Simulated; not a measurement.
## BAs: stiffness from a series of strains

```
CELL_PARAMETERS angstrom
0.00000 2.38850 2.38850
2.38850 0.00000 2.38850
2.38850 2.38850 0.00000
ATOMIC_POSITIONS crystal
B 0.00000 0.00000 0.00000
As 0.75000 0.75000 0.75000
```

Atom numbers follow the list: B1, As2.

The cell is COD entry 9008833, as deposited and not checked against the literature; nothing was relaxed.

Theory: DFT, PBE, all-electron LAPW, scalar-relativistic.

Settings: a Γ-centred 15×15×15 k mesh, Fermi–Dirac smearing of 0.03 eV, basis error target 0.25 meV/atom, no spin polarisation.

The strain is applied along the Cartesian axes of the cell as listed (the other components stay zero). Fractional coordinates are held (clamped ions).

σ is the change of stress from the unstrained cell, whose pressure is 2.73 GPa (positive in compression); in σ tension is positive, so slopes are stress–strain coefficients at that pressure.

Only quantities that a quadratic follows smoothly over the whole series are listed; rougher ones are left out.

| εzz | σzz (GPa) | σxx (GPa) |
| --- | --- | --- |
| -0.0300 | -8.72 | -2.54 |
| -0.0200 | -5.75 | -1.62 |
| 0.0000 | 0.00 | 0.00 |
| 0.0100 | 2.77 | 0.70 |
| 0.0200 | 5.48 | 1.33 |
| 0.0300 | 8.12 | 1.90 |

Fit the series and read off the stiffness at zero strain.

Least-squares fits y = p0 + p1 x + p2 x² to the rows give σzz (GPa): p1 = 281, p2 = -330; σxx (GPa): p1 = 73.9, p2 = -350. So C11 = 281 GPa and C12 = 74 GPa, which gives B = (C11 + 2 C12)/3 = 143 GPa.

One run, at εzz = -0.0100, is withheld. Predict its row.

The fits give -2.84, -0.78; the run gave -2.84, -0.77.

Cost: 7 timed runs behind this (inputs of 2 atoms) took 37 to 75 s of wall time each (median 70 s), on one thread of Arm Neoverse V2 (where recorded). Launch command of the longest: `dft run input.yaml --threads 1 --pin off --max-ram 3072MiB --backend cpu --events-out ev --progress --plain --runs-dir out`. Some hosts were shared, so the times are rough. The program was a development build.
